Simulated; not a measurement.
Runs of the program on LaBi. It takes space group Fm-3m (No. 225, cubic). The conventional cell has a = 6.565 Å, b = 6.565 Å, c = 6.565 Å, α = 90.00°, β = 90.00°, γ = 90.00°. Bi (site symmetry m-3m) has 6 La at 3.28 Å as nearest neighbours. La (site symmetry m-3m) is surrounded by 6 Bi at 3.28 Å.

```tsv
level	gap on the mesh (eV)	pressure (GPa)	relaxed volume (Å³/atom)
PBE	none	0.0	(a)
PBE+D3(BJ)	none	0.0	35.52
PBE+D3(BJ)-ATM	none	0.0	35.67
PBE+D4	none	0.0	35.69
```

Alike in all rows: task relaxation of cell and atoms; potentials or basis built-in PAW; no spin polarisation; cell relaxed; k mesh 7 × 7 × 7; cutoff (eV) 420; smearing fermi-dirac 0.05 eV.

Fill in the values left out.

(a) 36.94.

Caveats: the plane-wave basis is chosen anew once the cell has moved, so the energies of steps on either side of that aren't comparable; spin-orbit coupling is left out, which moves the levels of the heavy elements; pairwise dispersion overbinds metals, which lowers pressure and volume (some runs).

A k mesh can miss the band edges, and the runs leave out spin-orbit coupling on Bi, La.

A gap of «none» marks a metal or a gap under the smearing width.

Cost: 4 timed runs behind this (inputs of 2 atoms) took 3.9 to 5.6 s of wall time each, on 2 threads of Intel Xeon Platinum 8259CL (Skylake/Cascade Lake). Among them: PBE+D4 cell relaxation, 3.9 s; PBE+D3(BJ) cell relaxation, 4.2 s; PBE cell relaxation, 5.6 s. This isn't a like-for-like benchmark. The hosts were shared with other jobs. The program was a development build.
